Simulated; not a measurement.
Write the native input for the program that does the following.

| Quantity | Value |
| --- | --- |
| Task | electron localisation function |
| Functional | SVWN5 |
| Potentials or basis | PseudoDojo stringent (LDA files) |
| Cutoff | 1252 eV |
| Density cutoff | 5007 eV |
| k mesh | 8 × 8 × 5 |
| Occupations | gaussian, width 0.01 eV |
| Spin | no spin polarisation |
| Hubbard terms | Ti d U = 2.0 eV |
| Double counting | amf |
| Hubbard projectors | ortho-atomic (the default) |

The system is Ti2O.

```
Ti O
1.0
     2.91940    0.00000    0.00000
    -1.45970    2.52827    0.00000
     0.00000    0.00000    4.71300
Ti O
2 1
Direct
  0.34382 0.66662 0.72048
  0.67763 0.33751 0.27107
  0.01483 0.99378 0.00232
```

The cell isn't the ideal one: atoms moved at random, drawn with an rms of 0.05 Å.

The input as run:

input.yaml

```yaml
crystal:
  lattice:
    - [2.9194, 0.0, 0.0]
    - [-1.4597, 2.5282745638, 0.0]
    - [0.0, 0.0, 4.713]
  atoms:
    - { symbol: Ti, position_ang: [0.030684354, 1.685405975, 3.39562224] }
    - { symbol: Ti, position_ang: [1.485603836, 0.853328061, 1.277548197] }
    - { symbol: O, position_ang: [0.052375496, -0.015733453, 0.010948299] }
hamiltonian:
  xc: { exchange: slater, correlation: vwn5 }
  pseudopotentials: { kind: nc, accuracy: stringent }
  hubbard: { sites: [{ species: Ti, l: d, u_eff: 2.0 }], double_counting: amf }
kpoints:
  mp_grid: { grid: [8, 8, 5] }
scf:
  occupations: { method: gaussian, width: 0.01 }
  algorithm: direct_min
output:
  forces: true
  stress: true
  eigenvalues: true
  write_density: true
  write_potential: true
  elf: true
  volumetric_format: npy
```

Potentials or basis: PseudoDojo stringent (LDA files).

Run with:

```sh
$ dft run input.yaml --threads 2 --pin off --max-ram 5120MiB --backend cpu --events-out ev --progress --plain --runs-dir out
```

It gave:

| Item | Value |
| --- | --- |
| Pressure | -1.8 GPa |
| Largest force | 1.331 eV/Å |
| Band gap on the k mesh | none (metal or under the smearing width) |

Caveat: U without spin polarisation on a metal has little footing.

Run time: 92 s on 2 threads of Intel(R) Xeon(R) Platinum 8375C CPU @ 2.90GHz (Ice Lake), with other jobs on the host, peak memory 1.3 GiB.
